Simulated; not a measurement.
# TaSeS: trial inputs

The task: vary one input for TaSeS at random, run each variation, and where one fails, undo its changes one group at a time.

Computed with an electronic-structure code (DFT PBE, scalar-relativistic, plane waves, PAW for the reference; the trials change it, as their inputs show, unless a step's input says otherwise).

3 further runs of the same task are left out: 1 for a known fault of the program, 1 that didn't finish, 1 set aside as unsound or not needed.

### Step 1. Starting point

The structure is trigonal, space group P3m1 (No. 156). Conventional cell: a = 3.433 Å, b = 3.433 Å, c = 6.400 Å, α = 90.00°, β = 90.00°, γ = 120.00°. Around Ta (site symmetry 3m) lie 3 S at 2.49 Å and 3 Se at 2.62 Å. Se (site symmetry 3m) is surrounded by 3 Ta at 2.62 Å. S (site symmetry 3m) is surrounded by 3 Ta at 2.49 Å.

Structure file:

```cif
data_structure
_symmetry_space_group_name_H-M 'P 1'
_symmetry_Int_Tables_number 1
_cell_length_a 3.4333
_cell_length_b 3.4333
_cell_length_c 6.3999
_cell_angle_alpha 90.000
_cell_angle_beta 90.000
_cell_angle_gamma 120.000
_cell_volume 65.33
loop_
_atom_site_label
_atom_site_type_symbol
_atom_site_fract_x
_atom_site_fract_y
_atom_site_fract_z
_atom_site_occupancy
Ta1 Ta 0.00000 0.00000 0.01060 1
Se1 Se 0.66667 0.33333 0.74391 1
S1 S 0.33333 0.66667 0.24549 1
```

Source of the structure: the Materials Project (structure only). It is taken as it stands there.

### Step 2. The reference input

File input.yaml:

```yaml
crystal:
  lattice:
    - [3.4333277683, 0.0, 0.0]
    - [-1.7166638842, 2.9733490669, 0.0]
    - [0.0, 0.0, 6.39995]
  atoms:
    - { symbol: Ta, position: [0.0, 0.0, 0.010597] }
    - { symbol: Se, position: [0.66666667, 0.33333333, 0.743908] }
    - { symbol: S, position: [0.33333333, 0.66666667, 0.245495] }
basis:
  ecutwfc: 420
kpoints:
  mp_grid: { grid: [6, 6, 2] }
hamiltonian:
  xc: pbe
scf:
  occupations: { method: gaussian, width: 0.1 }
output:
  forces: true
  stress: true
  eigenvalues: true
```

Its results, from an earlier run: -5435.3649 eV/atom at zero smearing, pressure -0.23 GPa, largest force 0.188 eV/Å, no gap on the mesh, in 7 SCF cycles and 4.1 s.

Settings here are deliberately varied, not converged. Energies are extrapolated to zero smearing. Many trials also carry a cap on SCF cycles, which stays when other changes are undone.

### Step 3. Trial 1

File input.yaml:

```yaml
crystal:
  lattice:
    - [3.4333277683, 0.0, 0.0]
    - [-1.7166638842, 2.9733490669, 0.0]
    - [0.0, 0.0, 6.39995]
  atoms:
    - { symbol: Ta, position: [0.0, 0.0, 0.010597], spin: -2.0 }
    - { symbol: Se, position: [0.6666666667, 0.3333333333, 0.743908] }
    - { symbol: S, position: [0.3333333333, 0.6666666667, 0.245495] }
basis: {}
kpoints:
  mp_grid: { grid: [3, 3, 1] }
hamiltonian:
  xc: r2scan
  dispersion: d3bjatm
scf:
  occupations: { method: gaussian, width: 0.1 }
  lower_state_search: "off"
  n_extra_bands: 30
output:
  forces: true
  stress: true
  eigenvalues: false
  populations: true
magnetization:
  spin_polarized: true
```

Started as:

```sh
> dft run input.yaml --threads 1 --pin off --max-ram 1331MiB --backend cpu --events-out ev --progress --plain --runs-dir out
```

Standard output, shortened:

```text
settings of this run that can trade accuracy for cost: output.eigenvalues: false. Do not mix this run's numbers with those of runs without the same settings; the input reference describes each key
Warning: RAYON_NUM_THREADS=1 ignored (pool sized by the plan → 1); use --threads N
scf.n_extra_bands = 30 over 18 filled bands (N_el = 35.0): the run solves 48 bands
[...]
Pseudopotentials: kind: paw
Pseudopotential: Ta, paw, valence charge 13, recommended cutoff 500 eV (meta_gga), Ta.paw
Pseudopotential: Se, paw, valence charge 16, recommended cutoff 500 eV (meta_gga), Se.paw
Pseudopotential: S, paw, valence charge 6, recommended cutoff 500 eV (meta_gga), S.paw
Functional definition: r2SCAN
[...]
Crystal: 3 atoms, lattice volume = 65.334 Å³
Basis set: ecut = 500 eV, 1655 PW (Γ), exchange–correlation on 108×108×192 points (64 copies of the dense FFT grid, shifted against one another)
Bands: 48, of which v1, the nominal top of the filled ones, is band 18 counted from 1 (17 counted from 0)
Symmetry: 6 space group operations
Space group: P3m1 (ITA 156), of the structure as read, at distance tolerance 4.0e-5 Å
Magnetic group: BNS 156.49 (UNI 1279), of the structure as read, at distance tolerance 4.0e-5 Å
k-points: 3 of 9 (time reversal used)
[...]
Starting moments: Σ|m| = 2 μB on 1 of 3 sites
[...]
this state was not tested for a lower state beside it, because the mixer in use, unlike msr1, does not test its closes by its own steps (another_mixer; see scf.mixing.algorithm and scf.lower_state_search)
SCF converged after 20 iterations
Magnetization: 0.0629 μB (17.5315 up, 17.4685 down)
Absolute magnetization: 0.0793 μB (∫|ρ↑−ρ↓|, with the PAW one-centre terms)
Spin contamination: 0.0001 ħ² per cell (⟨S²⟩ above its minimum at these occupations)
Per-site moments (μB) at R_I (Å): [(-0.004303978479876563, 1.0262270482521436), (0.03301607339596441, 1.0790167409847944), (0.02207346695325132, 1.0262270482521436)]
Free energy (F): -16331.726531 eV
[...]
E sigma→0 (E₀):  -16331.720167 eV
Entropy (-TS):   -0.012729 eV (-4.243 meV/atom)
Fermi energy:    9.747616 eV
[...]
--- Forces (eV/Å), atoms counted from 1 ---
  atom   1  Ta     0.00000000     0.00000000     0.16019508
  atom   2  Se    -0.00000000    -0.00000000     0.06312609
  atom   3  S      0.00000000     0.00000000    -0.22331601
[...]
--- Stress (GPa, compression-positive) ---
       -3.199713       0.000000       0.000000
        0.000000      -3.199713       0.000000
        0.000000       0.000000      -3.148375
  P = ⅓ Tr σ = -3.1826 GPa (-31.826 kbar)
--- Löwdin populations: 3 sites ---
  site symbol       q [e]    m [muB]
     0     Ta     12.4432    -0.0099
     1     Se     16.1469     0.0435
     2      S      6.2308     0.0289
  spilling = 0.005117 (of n_electrons = 35.000000)
settings of this run that can trade accuracy for cost: output.eigenvalues: false. Do not mix this run's numbers with those of runs without the same settings; the input reference describes each key
```

It took 34 s on 1 thread of an x86-64 CPU, shared host; peak memory 0.5 GiB.

The run converges in 20 SCF iterations on 3 irreducible k-points: pressure -3.18 GPa, largest force 0.223 eV/Å, cell moment 0.06 μB. It warns that the starting moments were lost; that the state wasn't tested for a lower one.

### Step 4. Trial 2

File input.yaml:

```yaml
crystal:
  lattice:
    - [3.4333277683, 0.0, 0.0]
    - [-1.7166638842, 2.9733490669, 0.0]
    - [0.0, 0.0, 6.39995]
  atoms:
    - { symbol: Ta, position: [0.0, 0.0, 0.010597] }
    - { symbol: Se, position: [0.6666666667, 0.3333333333, 0.743908] }
    - { symbol: S, position: [0.3333333333, 0.6666666667, 0.245495] }
basis: {}
kpoints:
  mp_grid: { kspacing: 0.42 }
hamiltonian:
  xc: pbe
scf:
  occupations: { method: gaussian, width: 0.1 }
output:
  forces: true
  stress: true
  eigenvalues: true
```

Started as:

```sh
> dft run input.yaml --threads 1 --pin off --max-ram 1331MiB --backend cpu --events-out ev --progress --plain --runs-dir out
```

Standard output, shortened:

```text
[...]
SCF converged after 6 iterations
Free energy (F): -16306.106882 eV
[...]
E sigma→0 (E₀):  -16306.100970 eV
Entropy (-TS):   -0.011823 eV (-3.941 meV/atom)
Fermi energy:    10.376058 eV
[...]
--- Forces (eV/Å), atoms counted from 1 ---
  atom   1  Ta     0.00000000     0.00000000    -0.09780444
  atom   2  Se    -0.00000000    -0.00000000     0.21828233
  atom   3  S     -0.00000000    -0.00000000    -0.12044564
[...]
--- Stress (GPa, compression-positive) ---
        0.057068       0.000000       0.000000
        0.000000       0.057068       0.000000
        0.000000       0.000000      -0.917085
  P = ⅓ Tr σ = -0.2676 GPa (-2.676 kbar)
--- Band table (eV; the first three rows and the last of 17) ---
  k-point 0: bands = ["-58.5068", "-37.4436", "-37.4436", "-37.4348", "-37.4348", "-37.4297", "-24.9499", "-24.9499", "-24.9324", "-4.3691", "-2.8835", "3.7985", "6.8150", "6.8150", "8.7799", "10.0697", "10.0697", "10.3456", "10.5204", "10.5204", "14.1015", "14.1015"]
[...]
```

Run time: 5.1 s. Hardware: 1 thread of an x86-64 CPU, shared host; peak memory 0.36 GiB.

The run converges in 6 SCF iterations on 17 irreducible k-points: energy 2.08 meV per atom below the reference, pressure -0.27 GPa, largest force 0.218 eV/Å, no gap on the mesh.

### Step 5. Trial 3

File input.yaml:

```yaml
crystal:
  lattice:
    - [3.4333277683, 0.0, 0.0]
    - [-1.7166638842, 2.9733490669, 0.0]
    - [0.0, 0.0, 6.39995]
  atoms:
    - { symbol: Ta, position: [0.0, 0.0, 0.010597] }
    - { symbol: Se, position: [0.6666666667, 0.3333333333, 0.743908] }
    - { symbol: S, position: [0.3333333333, 0.6666666667, 0.245495] }
basis:
  ecutwfc: 420
kpoints:
  mp_grid: { grid: [6, 6, 2] }
hamiltonian:
  xc: revpbe
scf:
  occupations: { method: gaussian, width: 0.1 }
  mixing: { beta: 0.34, preconditioner: local_kerker }
  initial_density: { chi_scale: 0, normalization: atom }
  max_iter: 96
output:
  forces: true
  stress: true
  eigenvalues: true
```

Started as:

```sh
> dft run input.yaml --threads 1 --pin off --max-ram 1331MiB --backend cpu --events-out ev --progress --plain --runs-dir out
```

Standard output, shortened:

```text
[...]
SCF converged after 8 iterations
Free energy (F): -16321.786114 eV
[...]
E sigma→0 (E₀):  -16321.777750 eV
Entropy (-TS):   -0.016729 eV (-5.576 meV/atom)
Fermi energy:    10.444048 eV
[...]
--- Forces (eV/Å), atoms counted from 1 ---
  atom   1  Ta     0.00000000     0.00000000    -0.10186928
  atom   2  Se    -0.00000000    -0.00000000     0.14040714
  atom   3  S      0.00000000     0.00000000    -0.03853104
[...]
--- Stress (GPa, compression-positive) ---
        1.655748       0.000000       0.000000
        0.000000       1.655748       0.000000
        0.000000       0.000000       1.165559
  P = ⅓ Tr σ = 1.4924 GPa (14.924 kbar)
--- Band table (eV; the first three rows and the last of 14) ---
  k-point 0: bands = ["-58.4731", "-37.3452", "-37.3452", "-37.3355", "-37.3355", "-37.3295", "-24.9089", "-24.9089", "-24.8923", "-4.2861", "-2.8055", "3.8927", "6.8861", "6.8861", "8.8473", "10.1376", "10.1376", "10.4428", "10.6045", "10.6045", "14.1790", "14.1790"]
[...]
```

Run time: 5.1 s. Hardware: 1 thread of an x86-64 CPU, shared host; peak memory 0.34 GiB.

The run converges in 8 SCF iterations on 14 irreducible k-points: pressure 1.49 GPa, largest force 0.140 eV/Å, no gap on the mesh. Forces of this functional on these PAW sets can be off by 10 %.

### Step 6. Trial 4

File input.yaml:

```yaml
crystal:
  lattice:
    - [3.5006650162, 0.0, 0.0]
    - [-1.7503325081, 3.0316648341, 0.0]
    - [0.0, 0.0, 6.5254710829]
  atoms:
    - { symbol: Ta, position: [0.0, 0.0, 0.010597] }
    - { symbol: Se, position: [0.6666666667, 0.3333333333, 0.743908] }
    - { symbol: S, position: [0.3333333333, 0.6666666667, 0.245495] }
basis:
  ecutwfc: 420
kpoints:
  mp_grid: { grid: [6, 6, 2] }
hamiltonian:
  xc: pbe
scf:
  occupations: { method: gaussian, width: 0.1 }
output:
  forces: true
  stress: true
  eigenvalues: true
```

Started as:

```sh
> dft run input.yaml --threads 1 --pin off --max-ram 1331MiB --backend cpu --events-out ev --progress --plain --runs-dir out
```

Standard output, shortened:

```text
Warning: RAYON_NUM_THREADS=1 ignored (pool sized by the plan → 1); use --threads N
[...]
Pseudopotentials: kind: paw
Pseudopotential: Ta, paw, valence charge 13, recommended cutoff 420 eV (normal), Ta.paw
Pseudopotential: Se, paw, valence charge 16, recommended cutoff 420 eV (normal), Se.paw
Pseudopotential: S, paw, valence charge 6, recommended cutoff 420 eV (normal), S.paw
Functional definition: PBE
[...]
Crystal: 3 atoms, lattice volume = 69.254 Å³
Basis set: ecut = 420 eV, 1335 PW (Γ), exchange–correlation on 48×48×90 points (8 copies of the dense FFT grid, shifted against one another)
Bands: 22, of which v1, the nominal top of the filled ones, is band 18 counted from 1 (17 counted from 0)
Symmetry: 6 space group operations
Space group: P3m1 (ITA 156), of the structure as read, at distance tolerance 4.1e-5 Å
k-points: 14 of 72 (time reversal used)
[...]
SCF iter   1: F=—  HF=-16306.023745 eV  |F-HF|=—  |Δ(HF+E_count)|=         —  Δρ=2.00e-3  dr2=3.37e-3  ethr=1.77e-3  ⟨swp⟩=5.3  Hψ=1444  notcnv=0
[...]
SCF iter   6: F=-16306.024194 eV  HF=-16306.024194 eV  |F-HF|=1.99e-8  |Δ(HF+E_count)|=   5.70e-8  Δρ=6.10e-6  dr2=3.48e-8  ethr=2.86e-10  ⟨swp⟩=6.2  Hψ=1329  notcnv=0
[...]
SCF converged after 6 iterations
Free energy (F): -16306.024194 eV
[...]
E sigma→0 (E₀):  -16306.015973 eV
Entropy (-TS):   -0.016441 eV (-5.480 meV/atom)
Fermi energy:    9.517547 eV
[...]
--- Forces (eV/Å), atoms counted from 1 ---
  atom   1  Ta     0.00000000    -0.00000000    -0.08712102
  atom   2  Se    -0.00000000     0.00000000     0.96105893
  atom   3  S      0.00000000     0.00000000    -0.87387742
[...]
--- Stress (GPa, compression-positive) ---
       -5.555768       0.000000       0.000000
        0.000000      -5.555768      -0.000000
        0.000000      -0.000000      -6.653828
  P = ⅓ Tr σ = -5.9218 GPa (-59.218 kbar)
--- Band table (eV; the first three rows and the last of 14) ---
[... band rows left out ...]
[...]
```

Run time: 4.5 s. Hardware: 1 thread of an x86-64 CPU, shared host; peak memory 0.35 GiB.

The run converges in 6 SCF iterations on 14 irreducible k-points: energy 26.3 meV per atom above the reference, pressure -5.92 GPa, largest force 0.961 eV/Å, no gap on the mesh.

### Step 7. Trial 5

File input.yaml:

```yaml
crystal:
  lattice:
    - [3.4333277683, 0.0, 0.0]
    - [-1.7166638842, 2.9733490669, 0.0]
    - [0.0, 0.0, 6.39995]
  atoms:
    - { symbol: Ta, position: [0.0, 0.0, 0.010597] }
    - { symbol: Se, position: [0.6666666667, 0.3333333333, 0.743908] }
    - { symbol: S, position: [0.3333333333, 0.6666666667, 0.245495] }
basis:
  ecutwfc: 420
kpoints:
  mp_grid: { grid: [6, 6, 2] }
hamiltonian:
  xc: blyp
  hubbard: { sites: [{ species: Ta, l: d, u: 6.5, j: 0.63 }] }
scf:
  occupations: { method: gaussian, width: 0.1 }
output:
  forces: true
  stress: true
  eigenvalues: true
```

Started as:

```sh
> dft run input.yaml --threads 1 --pin off --max-ram 1331MiB --backend cpu --events-out ev --progress --plain --runs-dir out
```

Standard output, shortened:

```text
Warning: RAYON_NUM_THREADS=1 ignored (pool sized by the plan → 1); use --threads N
Ta: projections on atomic orbitals take those of the free atom [Kr 4d10 4f14] 5s2 5p6 5d3 6s2, of charge +0.00 (hamiltonian.pseudopotentials.projection_atoms); the dataset's partial waves leave at most 6.0e-5 of an orbital's norm unspanned inside its sphere
Se: projections on atomic orbitals take those of the free atom [Ar] 3d10 4s2 4p4, of charge +0.00 (hamiltonian.pseudopotentials.projection_atoms); the dataset's partial waves leave at most 2.3e-6 of an orbital's norm unspanned inside its sphere
S: projections on atomic orbitals take those of the free atom [Ne] 3s2 3p4, of charge +0.00 (hamiltonian.pseudopotentials.projection_atoms); the dataset's partial waves leave at most 1.6e-7 of an orbital's norm unspanned inside its sphere
[...]
Pseudopotentials: kind: paw
[...]
SCF converged after 12 iterations
Free energy (F): -16338.707880 eV
[...]
E sigma→0 (E₀):  -16338.699388 eV
Entropy (-TS):   -0.016983 eV (-5.661 meV/atom)
Fermi energy:    11.156862 eV
[...]
--- DFT+U+J on-site energies (Liechtenstein; fll double counting; per corrected site; eV) ---
  site 0 (l=d): U=6.5000  J=0.6300  Tr N=3.6845  E_int=37.858983  E_dc=31.168951  E_U=6.690032
--- Forces (eV/Å), atoms counted from 1 ---
  atom   1  Ta     0.00000000     0.00000000    -0.03006495
  atom   2  Se    -0.00000000     0.00000000     0.00258886
  atom   3  S      0.00000000     0.00000000     0.02743448
[...]
--- Stress (GPa, compression-positive) ---
       10.686734       0.000000       0.000000
        0.000000      10.686734       0.000000
        0.000000       0.000000       2.742915
  P = ⅓ Tr σ = 8.0388 GPa (80.388 kbar)
--- Band table (eV; the first three rows and the last of 14) ---
[... band rows left out ...]
[...]
Occupation matrices written to <dir>
```

Run time: 10 s. Hardware: 1 thread of an x86-64 CPU, shared host; peak memory 0.38 GiB.

The run converges in 12 SCF iterations on 14 irreducible k-points: pressure 8.04 GPa, largest force 0.030 eV/Å, no gap on the mesh. It warns that the count of filled bands differs between k-points. Under a U the state reached may not be the lowest. Forces of this functional on these PAW sets can be off by 10 %.

### Step 8. Trial 6

File input.yaml:

```yaml
crystal:
  lattice:
    - [3.4333277683, 0.0, 0.0]
    - [-1.7166638842, 2.9733490669, 0.0]
    - [0.0, 0.0, 6.39995]
  atoms:
    - { symbol: Ta, position: [0.0, 0.0, 0.010597] }
    - { symbol: Se, position: [0.6666666667, 0.3333333333, 0.743908] }
    - { symbol: S, position: [0.3333333333, 0.6666666667, 0.245495] }
basis:
  ecutwfc: 190
kpoints:
  mp_grid: { grid: [6, 6, 2] }
hamiltonian:
  xc: pbe
scf:
  occupations: { method: gaussian, width: 0.1 }
  mixing: { beta: 0.97, ndim: 12, preconditioner: kerker_dos }
  max_iter: 67
output:
  forces: true
  stress: true
  eigenvalues: true
```

Started as:

```sh
> dft run input.yaml --threads 1 --pin off --max-ram 1331MiB --backend cpu --events-out ev --progress --plain --runs-dir out
```

Standard output, shortened:

```text
Warning: basis.ecutwfc = 190 eV is below the records' recommended 420 eV, and the density's cutoff is lower with it unless basis.ecutrho_ratio is high enough to keep the records' density cutoff: compare with a run at a higher cutoff
Warning: RAYON_NUM_THREADS=1 ignored (pool sized by the plan → 1); use --threads N
[...]
Pseudopotentials: kind: paw
Pseudopotential: Ta, paw, valence charge 13, recommended cutoff 420 eV (normal), Ta.paw
Pseudopotential: Se, paw, valence charge 16, recommended cutoff 420 eV (normal), Se.paw
Pseudopotential: S, paw, valence charge 6, recommended cutoff 420 eV (normal), S.paw
Functional definition: PBE
[...]
Crystal: 3 atoms, lattice volume = 65.334 Å³
Basis set: ecut = 190 eV, 387 PW (Γ), exchange–correlation on 32×32×60 points (8 copies of the dense FFT grid, shifted against one another)
Bands: 22, of which v1, the nominal top of the filled ones, is band 18 counted from 1 (17 counted from 0)
Symmetry: 6 space group operations
Space group: P3m1 (ITA 156), of the structure as read, at distance tolerance 4.0e-5 Å
k-points: 14 of 72 (time reversal used)
[...]
SCF iter   1: F=—  HF=-16300.608197 eV  |F-HF|=—  |Δ(HF+E_count)|=         —  Δρ=2.50e-2  dr2=2.47e-1  ethr=1.77e-3  ⟨swp⟩=5.4  Hψ=1424  notcnv=0
[...]
SCF iter  10: F=-16299.648557 eV  HF=-16299.648557 eV  |F-HF|=1.89e-10  |Δ(HF+E_count)|=   4.46e-8  Δρ=3.05e-6  dr2=1.32e-8  ethr=2.86e-10  ⟨swp⟩=4.6  Hψ=903  notcnv=0
[...]
SCF converged after 10 iterations
Free energy (F): -16299.648557 eV
[...]
E sigma→0 (E₀):  -16299.639763 eV
Entropy (-TS):   -0.017587 eV (-5.862 meV/atom)
Fermi energy:    10.304844 eV
[...]
--- Forces (eV/Å), atoms counted from 1 ---
  atom   1  Ta     0.00000000     0.00000000     0.06443329
  atom   2  Se    -0.00000000    -0.00000000     0.18578075
  atom   3  S      0.00000000     0.00000000    -0.25021660
[...]
--- Stress (GPa, compression-positive) ---
       -1.783844       0.000000       0.000000
        0.000000      -1.783844       0.000000
        0.000000       0.000000      -0.866677
  P = ⅓ Tr σ = -1.4781 GPa (-14.781 kbar)
--- Band table (eV; the first three rows and the last of 14) ---
[... band rows left out ...]
[...]
```

It took 2.9 s on 1 thread of an x86-64 CPU, shared host; peak memory 0.3 GiB.

The run converges in 10 SCF iterations on 14 irreducible k-points: energy 2.15 eV per atom above the reference, pressure -1.48 GPa, largest force 0.250 eV/Å, no gap on the mesh. It warns that the cutoff lies under the recommended one.

### Step 9. Summary of the trials

| trial | keys drawn | first outcome | set back | last run, energy against the reference (per atom) | its CPU time |
| --- | --- | --- | --- | --- | --- |
| 1 | the band count, the dispersion correction, the wavefunction cutoff, the k-points, the outputs asked, the spin settings, the functional | converged | none | n/a | 34 s |
| 2 | the wavefunction cutoff, the k-points | converged | none | -2.08 meV | 5 s |
| 3 | the mixing, the functional | converged | none | n/a | 5 s |
| 4 | the structure | converged | none | 26.3 meV | 4.3 s |
| 5 | the Hubbard term, the functional | converged | none | n/a | 9.9 s |
| 6 | the wavefunction cutoff, the mixing | converged | none | 2.15 eV | 2.8 s |

Of the 6 drawn inputs in this table 6 converged at once. Energies (at zero smearing) are compared only where functional, U, dispersion, potentials, charge, fields and number of atoms are the reference's. The inputs are trials, many of them unsound on purpose. Their numbers show the effect of the settings and aren't properties of the material.
